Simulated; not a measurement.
# Trigonal deformation path in SnSb

Theory: DFT LDA, scalar-relativistic, plane waves, PAW. Settings: plane waves to 420 eV, k-mesh 16×16×16 (Γ-centred), Gaussian smearing 0.15 eV. No spin polarisation. Energies are free energies at this smearing, counted from the undisturbed cell; pressure is positive in compression.

The starting cell (as given, not relaxed at this level; it stands at -2.5 GPa, and it needn't be the usual structure):

```
CELL_PARAMETERS angstrom
0.00000 3.06500 3.06500
3.06500 0.00000 3.06500
3.06500 3.06500 0.00000
ATOMIC_POSITIONS crystal
Sn 0.00000 0.00000 0.00000
Sb 0.50000 0.50000 0.50000
```

At fixed volume and fractional coordinates, lengths along (0.577, 0.577, 0.577) are scaled against those across it; ρ is that ratio over its starting value. The cell is metallic on the mesh throughout. At ρ = 0.500 the cell becomes cubic (Pm-3m), and there the slope of the energy vanishes by symmetry.

| ρ | ΔE (meV/atom) | pressure (GPa) |
| --- | --- | --- |
| 0.500 | 178.9 | -5.7 |
| 0.710 | ? | ? |
| 1.000 | 0.0 | -2.5 |
| 1.410 | 177.6 | -3.2 |
| 2.000 | 214.5 | -5.1 |

Q: Give the withheld values.

A: ΔE (meV/atom) at ρ = 0.710: 141.0; pressure (GPa) at ρ = 0.710: -3.6.

Time and hardware: 5 of the runs behind this (LDA single point; inputs of 2 atoms) took 7.1 to 23 s of wall time each (median 20 s), on one thread (processor not recorded). Launch command: `dft run input.yaml --threads 1 --pin off --max-ram 1228MiB --backend cpu --events-out ev --progress --plain --runs-dir out`. The program was a development build.
